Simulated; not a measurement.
# YS: response to biaxial strain in the a-b plane

The task here is to estimate one member of a computed series from the others.

Program: an electronic-structure code. Level of theory: DFT PBEsol, scalar-relativistic, plane waves, PAW. These are calculated values, not measurements.

2 further runs of the same task are left out: 2 set aside as unsound or not needed.

## Starting point

The structure is cubic, space group Fm-3m (No. 225). Conventional cell: a = 5.460 Å, b = 5.460 Å, c = 5.460 Å, α = 90.00°, β = 90.00°, γ = 90.00°. Y (site symmetry m-3m) is surrounded by 6 S at 2.73 Å. Around S (site symmetry m-3m) lie 6 Y at 2.73 Å.

As a file:

```
Y S
1.0
     2.73018    2.73018    0.00000
    -2.73018    2.73018    0.00000
     0.00000    0.00000    5.46036
Y S
2 2
Cartesian
  0.0000 2.7302 0.0000
  0.0000 0.0000 2.7302
  0.0000 0.0000 0.0000
  0.0000 2.7302 2.7302
```

The first run:

input.yaml reads:

```yaml
crystal:
  lattice:
    - [2.7301793051, 2.7301793051, 0.0]
    - [-2.7301793051, 2.7301793051, 0.0]
    - [0.0, 0.0, 5.4603586103]
  atoms:
    - { symbol: "Y", position: [0.5, 0.5, 0.0] }
    - { symbol: "Y", position: [0.0, 0.0, 0.5] }
    - { symbol: S, position: [0.0, 0.0, 0.0] }
    - { symbol: S, position: [0.5, 0.5, 0.5] }
basis:
  ecutwfc: 420
kpoints:
  mp_grid: { grid: [14, 14, 10] }
hamiltonian:
  xc: pbesol
scf:
  occupations: { method: gaussian, width: 0.1 }
output:
  forces: true
  stress: true
  eigenvalues: true
```

The run is started by

```sh
dft run input.yaml --threads 1 --pin off --max-ram 2560MiB --backend cpu --events-out ev --progress --plain --runs-dir out
```

Among the steps run: Zero strain; At -1.5 %; The cell strained by +1.5 %; At -3.0 %; The cell strained by +3.0 %; At -4.5 %; The cell strained by +4.5 %.

One of the session's tables, all rows but one given; the rest of the session is left out.

Lengths are those of the vectors of the cell that was run; stresses in GPa:

```
strain (%)  ΔE (meV/atom)  a (Å)  b (Å)  c (Å)
      -4.5           84.9  3.687  3.687  5.511
      -3.0           35.6  3.745  3.745  5.494
      -1.5            8.5  3.803  3.803  5.475
      +0.0            0.0  3.861  3.861  5.460
      +1.5              ?      ?      ?      ?
      +3.0           27.7  3.977  3.977  5.423
      +4.5           59.8  4.035  4.035  5.410
```

Estimate the missing values for strain (%) = +1.5.

Worked estimate for «ΔE (meV/atom)». A straight line through the neighbours (0.0, 0.0) and (3.0, 27.7) gives 0.0 + (27.7 − 0.0) × (1.5 − 0.0) / (3.0 − 0.0) = 13.8; a parabola fitted to 4 rows on both sides gives 7.1.

As computed: ΔE (meV/atom): 7.1; a (Å): 3.919; b (Å): 3.919; c (Å): 5.438. In «ΔE (meV/atom)» the line misses by +6.7 and the parabola by 0.0.

ΔE is over the unstrained cell. Stress in GPa, positive in compression, on the Cartesian axes of the input. 

Wall times with 4 atoms in the input, where recorded: PBEsol single point, 19 s; PBEsol cell relaxation (6 runs), 1.8 to 2.6 min each. They ran on one thread of Arm Neoverse V1. Each time covers all that its run computed. The hosts were shared, and the program was a development build.
